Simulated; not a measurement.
AlAu2: strain energy, fitted

AlAu2, I4/mmm, a = 3.369 Å, c = 8.906 Å. The structure is a Materials Project entry; whether it is the stable form wasn't checked. The program: PBE, PAW, 420 eV, Γ-centred 10×10×4 mesh on 6 atoms, Gaussian smearing 0.10 eV; no spin polarisation. Series: biaxial strain in the a-b plane, c and atoms relaxed; x is the strain in per cent. y is the free energy over the unstrained cell, V0 = 16.847 Å³/atom.

```
x (%) y (meV/atom)
 -4.5             ?
 -3.0         11.46
 -1.5          2.39
  0.0          0.00
  1.5          2.06
  3.0          7.06
  4.5         14.22
```

Fit y = c2 x² + c3 x³ to the other rows, turn c2 into a modulus, and predict the missing energy.

Least squares on the rows shown. y = 1.0372 x² − 0.075422 x³. In eV per unit strain² c2 is 10.37; M is the biaxial modulus (E = M V0 ε²): 10.37 × 160.2 / (16.847) = 99 GPa. With a term in x⁴ added, the coefficient of x² becomes 0.9950, 4 % less, which shows how far this figure hangs on the form. At x = -4.5 the fit asked for gives 27.88 meV/atom. The run gave 21.59 meV/atom, so the fit is 6.29 meV/atom too high, 29 % of the span of the series, against an rms of 0.15 meV/atom on the fitted rows. The row lies outside the fitted range. With a term in x⁴ added, a fit to the same known rows predicts 29.03 meV/atom, no real gain.

Spin–orbit coupling is left out, which can shift energies with elements as heavy as these.

Wall times with 6 atoms in the input, where recorded: PBE single point, 14 s; PBE cell relaxation (6 runs), 51 s to 1.7 min each. They ran on one thread (processor not recorded). Launch command of the longest: `dft run input.yaml --threads 1 --pin off --max-ram 1331MiB --backend cpu --events-out ev --progress --plain --runs-dir out`. The times give a sense of scale, and aren't a controlled comparison. The program was a development build.
